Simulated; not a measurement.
This script for a single point of RuPbO₃, space group Pm-3m with the program's Python interface holds a mistake.

`scf.py`:
```python
"""Single point of RuPbO3."""

from collections import Counter
from pathlib import Path
import json

import dft as az
import numpy as np
from pymatgen.core import Lattice, Structure
from pymatgen.core import Structure
from pymatgen.io.ase import AseAtomsAdaptor

XC = "lda"
K_DENSITY = 3.4

pmg_structure = Structure(
    Lattice([(4.000143, 0.0, 0.0), (0.0, 4.000143, 0.0), (0.0, 0.0, 4.000143)]),
    ["Ru", "Pb", "O", "O", "O"],
    [
        (0.0, 0.0, 0.0),
        (0.5, 0.5, 0.5),
        (0.0, 0.0, 0.5),
        (0.0, 0.5, 0.0),
        (0.5, 0.0, 0.0),
    ],
)
xtal = az.Crystal.from_ase(AseAtomsAdaptor.get_atoms(pmg_structure))

# functional, basis and sampling
model = (
    xtal.calculation()
    .functional(XC)
    .basis(41 * az.rydberg)
    .kpoints(density=K_DENSITY)
    .occupations(az.OccupationsMethod.FERMI_DIRAC, width=50 * az.meV)
    .density()
    .potential()
    .output_files(volumetric_format=["xsf", "npy"])
)
res = model.run(events_out="events.ndjson")
report = res.report
with open("events.ndjson") as stream:
    kinds = Counter(json.loads(line)["event"] for line in stream)
print("events:", {kind: kinds[kind] for kind in ("scf_iter", "scf_done", "notice", "finished")})

print("%-22s %14.5f eV" % ("F = E - TS", report["free_energy_ev"]))
print("%-22s %14.5f eV" % ("E", report["internal_energy_ev"]))
print("%-22s %14.5f eV" % ("Harris-Foulkes", report["harris_foulkes_ev"]))
print("%-22s %14.5f eV" % ("Fermi level", report["fermi_energy_ev"]))

folder = Path(res.write_results("volumes"))
print(sorted(path.name for path in folder.iterdir()))
head = (folder / "rho.xsf").read_text().split("BEGIN_BLOCK")[0]
print(head)

final = Structure(res.lattice.cell_ang, [s.symbol for s in res.lattice.sites], [s.position_frac for s in res.lattice.sites])
distances = np.array([n.nn_distance for shell in final.get_all_neighbors(5.0) for n in shell])
values, counts = np.unique(distances.round(2), return_counts=True)
print("distance (A)  neighbours per atom")
for value, count in list(zip(values, counts))[:14]:
    print(f"{value:10.2f} {count / len(final):10.2f}")
```

```console
$ python scf.py
Traceback (most recent call last):
  File "scf.py", line 33, in <module>
    .basis(41 * az.rydberg)
                ^^^^^^^^^^
  ...
dft.errors.NameNotExported: module 'dft' has no attribute 'rydberg'
$ echo $?
1
```
(Library frames cut from the traceback.)

Why does it end like this?

The fault: the package has no unit of that spelling. Mended:

The script, `scf.py`:
```python
"""Single point of RuPbO3."""

from collections import Counter
from pathlib import Path
import json

import dft as az
import numpy as np
from pymatgen.core import Lattice, Structure
from pymatgen.core import Structure
from pymatgen.io.ase import AseAtomsAdaptor

XC = "lda"
K_DENSITY = 3.4

pmg_structure = Structure(
    Lattice([(4.000143, 0.0, 0.0), (0.0, 4.000143, 0.0), (0.0, 0.0, 4.000143)]),
    ["Ru", "Pb", "O", "O", "O"],
    [
        (0.0, 0.0, 0.0),
        (0.5, 0.5, 0.5),
        (0.0, 0.0, 0.5),
        (0.0, 0.5, 0.0),
        (0.5, 0.0, 0.0),
    ],
)
xtal = az.Crystal.from_ase(AseAtomsAdaptor.get_atoms(pmg_structure))

# functional, basis and sampling
model = (
    xtal.calculation()
    .functional(XC)
    .basis(41 * az.Ry)
    .kpoints(density=K_DENSITY)
    .occupations(az.OccupationsMethod.FERMI_DIRAC, width=50 * az.meV)
    .density()
    .potential()
    .output_files(volumetric_format=["xsf", "npy"])
)
res = model.run(events_out="events.ndjson")
report = res.report
with open("events.ndjson") as stream:
    kinds = Counter(json.loads(line)["event"] for line in stream)
print("events:", {kind: kinds[kind] for kind in ("scf_iter", "scf_done", "notice", "finished")})

print("%-22s %14.5f eV" % ("F = E - TS", report["free_energy_ev"]))
print("%-22s %14.5f eV" % ("E", report["internal_energy_ev"]))
print("%-22s %14.5f eV" % ("Harris-Foulkes", report["harris_foulkes_ev"]))
print("%-22s %14.5f eV" % ("Fermi level", report["fermi_energy_ev"]))

folder = Path(res.write_results("volumes"))
print(sorted(path.name for path in folder.iterdir()))
head = (folder / "rho.xsf").read_text().split("BEGIN_BLOCK")[0]
print(head)

final = Structure(res.lattice.cell_ang, [s.symbol for s in res.lattice.sites], [s.position_frac for s in res.lattice.sites])
distances = np.array([n.nn_distance for shell in final.get_all_neighbors(5.0) for n in shell])
values, counts = np.unique(distances.round(2), return_counts=True)
print("distance (A)  neighbours per atom")
for value, count in list(zip(values, counts))[:14]:
    print(f"{value:10.2f} {count / len(final):10.2f}")
```

The mended script runs so:

Output of `python scf.py`:
```text
events: {'scf_iter': 7, 'scf_done': 1, 'notice': 2, 'finished': 1}
F = E - TS               -19023.53013 eV
E                        -19023.48822 eV
Harris-Foulkes           -19023.53013 eV
Fermi level                  12.39822 eV
['fields.json', 'rho.npy', 'rho.xsf', 'rho_z.tsv', 'v_es.npy', 'v_es.xsf', 'v_tot.npy', 'v_tot.xsf', 'v_z.tsv']
CRYSTAL
PRIMVEC
    4.000143    0.000000    0.000000
    0.000000    4.000143    0.000000
    0.000000    0.000000    4.000143
PRIMCOORD
    5    1
   44    0.000000    0.000000    0.000000
   82    2.000071    2.000071    2.000071
    8    0.000000    0.000000    2.000071
    8    0.000000    2.000071    0.000000
    8    2.000071    0.000000    0.000000

distance (A)  neighbours per atom
      2.00       2.40
      2.83       9.60
      3.46       3.20
      4.00       6.00
      4.47       9.60
      4.90      19.20
```

Notes:
- Absolute energies stand on the zero of these potentials, so only differences at equal settings mean something.
- Spin is left out of this run.
- The mesh is modest for a metal, so energies can be off by several to tens of meV an atom and pressures by half a GPa or more; differences at equal mesh fare better.
- An absolute Fermi energy rests on an arbitrary zero of the periodic potential and has no direct meaning.
- Spin-orbit coupling, which matters for elements this heavy, is left out.
- Grid values close to the nuclei reflect the PAW or pseudopotential construction, not the all-electron fields.
- This cell is a computed structure, which may not be the phase found in nature.
- Run time: 3.3 s on 1 thread of Arm Neoverse V2, with other jobs on the host, peak memory 0.48 GiB.

(Lines on the test bed's own set-up are left out of the output.)
